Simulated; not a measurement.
# YS (Fm-3m): convergence with k mesh

Aim: find how far k mesh must go before the results for YS settle, at PBE. This setting moves, with any that are tied to it; all else stays.

All numbers are computed with an electronic-structure code; they aren't measurements. Logs are shortened: lines on timing, memory, paths and dates and some standing lists are left out, and cuts for length are marked.

## 1. The structure

It takes space group Fm-3m (No. 225, cubic). Conventional cell: a = 5.487 Å, b = 5.487 Å, c = 5.487 Å, α = 90.00°, β = 90.00°, γ = 90.00°. Y (site symmetry m-3m) has 6 S at 2.74 Å as nearest neighbours. S (site symmetry m-3m) has 6 Y at 2.74 Å as nearest neighbours.

## 2. With k mesh 3 × 3 × 3

File input.yaml:

```yaml
crystal:
  lattice:
    - [0.0, 2.74365, 2.74365]
    - [2.74365, 0.0, 2.74365]
    - [2.74365, 2.74365, 0.0]
  atoms:
    - { symbol: "Y", position: [0.5, 0.5, 0.5] }
    - { symbol: S, position: [0.0, 0.0, 0.0] }
hamiltonian:
  xc: pbe
  pseudopotentials: { kind: paw }
kpoints:
  mp_grid: { grid: [3, 3, 3] }
scf:
  occupations: { method: methfessel_paxton, width: 0.1 }
output:
  forces: true
  stress: true
  eigenvalues: true
```

Potentials or basis: built-in PAW.

Started as:

```
$ dft run input.yaml --threads 2 --pin off --max-ram 5632MiB --backend cpu --events-out ev --progress --plain --runs-dir out
```

Run time: 0.21 s. Hardware: 2 threads of Intel Xeon 6975P-C (Granite Rapids), shared host; peak memory 0.33 GiB.

What came out:

```yaml
Free_energy: -4754.6735 eV
Pressure: 2.9 GPa
Band_gap_on_the_k_mesh: none (metal or under the smearing width)
```

## 3. With k mesh 4 × 4 × 4

Changes to input.yaml since step 2:

```diff
@@ -12,3 +12,3 @@
 kpoints:
-  mp_grid: { grid: [3, 3, 3] }
+  mp_grid: { grid: [4, 4, 4] }
 scf:
```

Potentials or basis: built-in PAW.

Started as:

```
$ dft run input.yaml --threads 2 --pin off --max-ram 5632MiB --backend cpu --events-out ev --progress --plain --runs-dir out
```

Wall time 0.23 s (2 threads of Intel Xeon 6975P-C (Granite Rapids), shared host); peak memory 0.34 GiB.

What came out:

| Item | Value |
| --- | --- |
| Free energy | -4754.7872 eV |
| Pressure | 2.4 GPa |
| Band gap on the k mesh | none (metal or under the smearing width) |

## 4. With k mesh 5 × 5 × 5

Changes to input.yaml since step 3:

```diff
@@ -12,3 +12,3 @@
 kpoints:
-  mp_grid: { grid: [4, 4, 4] }
+  mp_grid: { grid: [5, 5, 5] }
 scf:
```

Started as:

```
$ dft run input.yaml --threads 2 --pin off --max-ram 5632MiB --backend cpu --events-out ev --progress --plain --runs-dir out
```

Wall time 0.24 s (2 threads of Intel Xeon 6975P-C (Granite Rapids), shared host); peak memory 0.34 GiB.

Results:

| Property | Result |
| --- | --- |
| Free energy | -4754.7882 eV |
| Pressure | 2.3 GPa |
| Band gap on the k mesh | none (metal or under the smearing width) |

## 5. With k mesh 6 × 6 × 6

Changes to input.yaml since step 4:

```diff
@@ -12,3 +12,3 @@
 kpoints:
-  mp_grid: { grid: [5, 5, 5] }
+  mp_grid: { grid: [6, 6, 6] }
 scf:
```

Started as:

```
$ dft run input.yaml --threads 2 --pin off --max-ram 5632MiB --backend cpu --events-out ev --progress --plain --runs-dir out
```

Wall time 0.27 s (2 threads of Intel Xeon 6975P-C (Granite Rapids), shared host); peak memory 0.34 GiB.

Results:

```yaml
Free_energy: -4754.8127 eV
Pressure: 2.2 GPa
Band_gap_on_the_k_mesh: none (metal or under the smearing width)
```

## 6. With k mesh 8 × 8 × 8

Changes to input.yaml since step 5:

```diff
@@ -12,3 +12,3 @@
 kpoints:
-  mp_grid: { grid: [6, 6, 6] }
+  mp_grid: { grid: [8, 8, 8] }
 scf:
```

Potentials or basis: built-in PAW.

Started as:

```
$ dft run input.yaml --threads 2 --pin off --max-ram 5632MiB --backend cpu --events-out ev --progress --plain --runs-dir out
```

Run time: 0.34 s. Hardware: 2 threads of Intel Xeon 6975P-C (Granite Rapids), shared host; peak memory 0.33 GiB.

The run converged. Its results:

| Item | Value |
| --- | --- |
| Free energy | -4754.7749 eV |
| Pressure | 2.4 GPa |
| Band gap on the k mesh | none (metal or under the smearing width) |

## 7. With k mesh 10 × 10 × 10

Changes to input.yaml since step 6:

```diff
@@ -12,3 +12,3 @@
 kpoints:
-  mp_grid: { grid: [8, 8, 8] }
+  mp_grid: { grid: [10, 10, 10] }
 scf:
```

Started as:

```
$ dft run input.yaml --threads 2 --pin off --max-ram 5632MiB --backend cpu --events-out ev --progress --plain --runs-dir out
```

Run time: 0.47 s. Hardware: 2 threads of Intel Xeon 6975P-C (Granite Rapids), shared host; peak memory 0.37 GiB.

It converged, with:

```
Free energy            : -4754.7789 eV
Pressure               : 2.3 GPa
Band gap on the k mesh : none (metal or under the smearing width)
```

## 8. With k mesh 12 × 12 × 12

Changes to input.yaml since step 7:

```diff
@@ -12,3 +12,3 @@
 kpoints:
-  mp_grid: { grid: [10, 10, 10] }
+  mp_grid: { grid: [12, 12, 12] }
 scf:
```

Started as:

```
$ dft run input.yaml --threads 2 --pin off --max-ram 5632MiB --backend cpu --events-out ev --progress --plain --runs-dir out
```

It took 0.63 s on 2 threads of Intel Xeon 6975P-C (Granite Rapids), shared host; peak memory 0.4 GiB.

The run converged. Its results:

- Free energy: -4754.7889 eV
- Pressure: 2.2 GPa
- Band gap on the k mesh: none (metal or under the smearing width)

## 9. With k mesh 14 × 14 × 14

Changes to input.yaml since step 8:

```diff
@@ -12,3 +12,3 @@
 kpoints:
-  mp_grid: { grid: [12, 12, 12] }
+  mp_grid: { grid: [14, 14, 14] }
 scf:
```

Potentials or basis: built-in PAW.

Started as:

```
$ dft run input.yaml --threads 2 --pin off --max-ram 5632MiB --backend cpu --events-out ev --progress --plain --runs-dir out
```

What it wrote:

```text
Warning: RAYON_NUM_THREADS=2 ignored (pool sized by the plan → 2); use --threads N
Engine: dft, x86_64-unknown-linux-gnu
Pseudopotentials: kind: paw
Pseudopotential: Y, paw, valence charge 11, recommended cutoff 420 eV (normal), Y.paw
Pseudopotential: S, paw, valence charge 6, recommended cutoff 420 eV (normal), S.paw
Functional definition: PBE
  parameter kappa = 0.804
  parameter beta = 0.06672455060314922
  exchange = pbe_x(kappa = kappa, mu = beta*pi^2/3)
  correlation = pbe_c(beta = beta)
Crystal: 2 atoms, lattice volume = 41.306 Å³
Basis set: ecut = 420 eV, 869 PW (Γ), exchange–correlation on 54×54×54 points (8 copies of the dense FFT grid, shifted against one another)
Bands: 13, of which v1, the nominal top of the filled ones, is band 9 counted from 1 (8 counted from 0)
Symmetry: 48 space group operations
Space group: Fm-3m (ITA 225), of the structure as read, at distance tolerance 3.5e-5 Å
k-points: 104 of 2744
Non-local potential: Y, projectors of the file, l = 0: 3, l = 1: 2, l = 2: 2, l = 3: 1
Non-local potential: S, projectors of the file, l = 0: 2, l = 1: 2, l = 2: 2
PAW form: soft (Blöchl's): semilocal exchange-correlation on the pseudo side does not see the compensation charge
PAW one-centre angular grid: Y, 590 points (default); XC on 64 Gauss nodes
PAW one-centre angular grid: S, 110 points (default); XC on 64 Gauss nodes
Initial density: superposition of atomic densities (neutral atoms: chi_scale 0, normalization atom), corrected by the library's trained network
Initial wavefunctions: pseudopotential atomic-orbital guess
Functional: x = pbe(κ = 0.804, μ = 0.2195149727645171), c = pbe(β = 0.06672455060314922)
SCF iter   1: F=—  HF=-4754.783800 eV  |F-HF|=—  |Δ(HF+E_count)|=         —  Δρ=8.01e-4  dr2=2.64e-4  ethr=1.77e-3  ⟨swp⟩=5.7  Hψ=7557  notcnv=0
preconditioner: auto → Kerker (q_TF=auto, 2.353 Å⁻¹)  [metal: Δε(μ)=0.019 eV  Ē_g=9.378 eV  σ=0.100 eV  W_gap=0.16  n_scr=14 (ndim 8)  ℏωp=17.3 eV  f_vac=0.000  D(μ)=1.47/eV (n_scr^D=14)]
SCF iter   2: F=—  HF=-4754.781712 eV  |F-HF|=—  |Δ(HF+E_count)|=   2.09e-3  S|Δr|=    0.00e0  Δρ=4.68e-4  dr2=1.30e-4  ethr=1.55e-6  ⟨swp⟩=2.4  Hψ=3234  notcnv=0
SCF iter   3: F=—  HF=-4754.781716 eV  |F-HF|=—  |Δ(HF+E_count)|=   3.89e-6  S|Δr|=    0.00e0  Δρ=3.06e-4  dr2=5.19e-5  ethr=7.66e-7  ⟨swp⟩=1.0  Hψ=1322  notcnv=0
SCF iter   4: F=—  HF=-4754.781741 eV  |F-HF|=—  |Δ(HF+E_count)|=   2.46e-5  S|Δr|=    0.00e0  Δρ=7.38e-5  dr2=1.81e-6  ethr=3.05e-7  ⟨swp⟩=2.1  Hψ=1829  notcnv=0
SCF iter   5: F=—  HF=-4754.781742 eV  |F-HF|=—  |Δ(HF+E_count)|=   1.41e-6  S|Δr|=    0.00e0  Δρ=4.51e-5  dr2=1.33e-6  ethr=1.07e-8  ⟨swp⟩=2.5  Hψ=2025  notcnv=0
SCF iter   6: F=—  HF=-4754.781742 eV  |F-HF|=—  |Δ(HF+E_count)|=   3.35e-7  S|Δr|=    0.00e0  Δρ=1.80e-5  dr2=2.38e-7  ethr=7.83e-9  ⟨swp⟩=2.2  Hψ=1563  notcnv=0
SCF iter   7: F=-4754.781742 eV  HF=-4754.781742 eV  |F-HF|=4.47e-9  |Δ(HF+E_count)|=   7.11e-8  S|Δr|=    0.00e0  Δρ=2.89e-6  dr2=6.43e-9  ethr=5.88e-10  ⟨swp⟩=4.8  Hψ=4479  notcnv=0
SCF 1 converged in 7 iterations: F = -4754.781742 eV  dr2 = 6.43e-9
SCF converged after 7 iterations
Stability not checked: this state was not tested for a lower state beside it, because cold or Methfessel-Paxton smearing, or corrected tetrahedra, fill the levels in a way that the test cannot read (fill_not_monotonic; see scf.lower_state_search)
Free energy (F): -4754.781742 eV
Harris-Foulkes:  -4754.781742 eV  (|F-HF|=4.47e-9)
Internal energy: -4754.780301 eV  (E = F + TS)
E sigma→0 (E₀):  -4754.781382 eV
Entropy (-TS):   -0.001441 eV (-0.720 meV/atom)
Fermi energy:    12.479160 eV
--- Per-component energies (eV) ---
  E_band       = -76.294263
  E_kinetic    = 417.243697
  E_local      = -612.372800  (includes V_loc(G=0)·N_el)
  E_nonlocal   = 77.836128
  E_hartree    = 194.902719
  E_xc         = -273.396683
  E_vxc        = -290.574157  (∫ρ·V_xc dr)
  E_paw        = -3425.784479  (= ΣΔE_a)
  E_vpaw       = -58.232355  (= ΣTr[D̂ρ^β])
  E_aug_tail   = 0.000005  (compensation charges beyond the density's cutoff)
  E_ewald      = -1133.208887
  E_smearing   = -0.001441  (= −TS)
  E_closure    = 0.000000  (closes the sum)
  Σ components = -4754.781742   (vs F -4754.781742, Δ=0.00e0)
--- Forces (eV/Å), atoms counted from 1 ---
  atom   1  Y      0.00000000    -0.00000000     0.00000000
  atom   2  S     -0.00000000     0.00000000    -0.00000000
  max |Σ_I F_I| component: 3.49e-29 eV/Å
--- Stress (GPa, compression-positive) ---
        2.268566       0.000000      -0.000000
       -0.000000       2.268566      -0.000000
       -0.000000      -0.000000       2.268566
  P = ⅓ Tr σ = 2.2686 GPa (22.686 kbar)
--- Band table (eV; the first three rows and the last of 104) ---
  k-point 0: bands = ["-30.8995", "-10.8397", "-10.8397", "-10.8397", "-2.6739", "9.0207", "9.0207", "9.0207", "12.2930", "12.2930", "12.2930", "13.1249", "13.1249"]
  k-point 1: bands = ["-30.8980", "-10.8632", "-10.8413", "-10.8413", "-2.6157", "8.7206", "8.8667", "8.8667", "12.3615", "12.3996", "12.3996", "13.3651", "13.3651"]
  k-point 2: bands = ["-30.8939", "-10.9280", "-10.8458", "-10.8458", "-2.4505", "8.0299", "8.5042", "8.5042", "12.4864", "12.6856", "12.6856", "14.0131", "14.0131"]
  k-point 103: bands = ["-30.8607", "-11.0825", "-11.0399", "-10.9943", "-1.7949", "7.0425", "7.1304", "7.3552", "12.6781", "13.9594", "15.2344", "15.9270", "16.3080"]
```

Run time: 0.79 s. Hardware: 2 threads of Intel Xeon 6975P-C (Granite Rapids), shared host; peak memory 0.41 GiB.

What came out:

```
Free energy            : -4754.7817 eV
Pressure               : 2.3 GPa
Band gap on the k mesh : none (metal or under the smearing width)
```

## 10. The series at a glance

| k mesh | energy less the tightest run, at zero smearing (meV/atom) | pressure (GPa) | SCF cycles | CPU time (s) | peak memory (GiB) |
| --- | --- | --- | --- | --- | --- |
| 3 × 3 × 3 | 55.40 | 2.92 | 6 | 0.32 | 0.33 |
| 4 × 4 × 4 | -2.94 | 2.38 | 8 | 0.37 | 0.34 |
| 5 × 5 × 5 | -2.81 | 2.26 | 7 | 0.38 | 0.34 |
| 6 × 6 × 6 | -15.55 | 2.19 | 7 | 0.45 | 0.34 |
| 8 × 8 × 8 | 3.14 | 2.37 | 6 | 0.56 | 0.33 |
| 10 × 10 × 10 | 1.29 | 2.27 | 8 | 0.83 | 0.37 |
| 12 × 12 × 12 | -3.86 | 2.20 | 7 | 1.1 | 0.4 |
| 14 × 14 × 14 | 0.00 | 2.27 | 7 | 1.4 | 0.41 |

Against the tightest run, the pressure stays within 0.1 GPa from 5 × 5 × 5 on. Not settled before the last step: the energy (to 1 meV/atom). Meshes of other sizes hit other points, so gaps and Fermi surfaces needn't settle smoothly. The tightest run that finished is the yardstick and may itself not be fully converged.
